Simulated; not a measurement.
The calculation used DFT PBE, scalar-relativistic, plane waves, PAW.

Settings: cutoff 420 eV, Γ-centred mesh 10×10×10 on the computed 6-atom cell, Gaussian smearing of 0.10 eV; no spin polarisation.

```xyz
6
Lattice="0.0340 3.1407 3.0625 3.0412 0.0231 3.0734 3.0503 3.1608 0.0140" Properties=species:S:1:pos:R:3 pbc="T T T"
Be    0.8111    0.7074    0.6812
Be    0.8626    2.4116    2.3437
Be    2.2898    2.3694    0.8714
Be    2.2520    0.8262    2.3326
Ag    2.9988    3.2149    2.9822
Ag    4.5682    4.7008    4.6261
```

Q: Is this geometry at equilibrium? Which atom feels the largest force?

A: It isn't. Atom 5 (Ag) feels (1.32, -0.76, 1.50) eV/Å, 2.141 eV/Å in size.

Q: Give all forces and the stress.

A:
| atom | Fx | Fy | Fz |
| --- | --- | --- | --- |
| Be1 | -0.264 | 1.038 | 1.163 |
| Be2 | -1.193 | -0.718 | -0.509 |
| Be3 | 0.129 | 0.085 | -1.255 |
| Be4 | 0.171 | -0.587 | -0.040 |
| Ag5 | 1.321 | -0.761 | 1.502 |
| Ag6 | -0.163 | 0.945 | -0.860 |
Stress (GPa, compression positive):
```
26.55 -4.60  0.97
-4.60 18.60 -0.59
 0.97 -0.59 24.68
```

Time and hardware: the PBE single point behind this (6 atoms in its input) took 54 s of wall time on one thread (processor not recorded). The program was a development build.
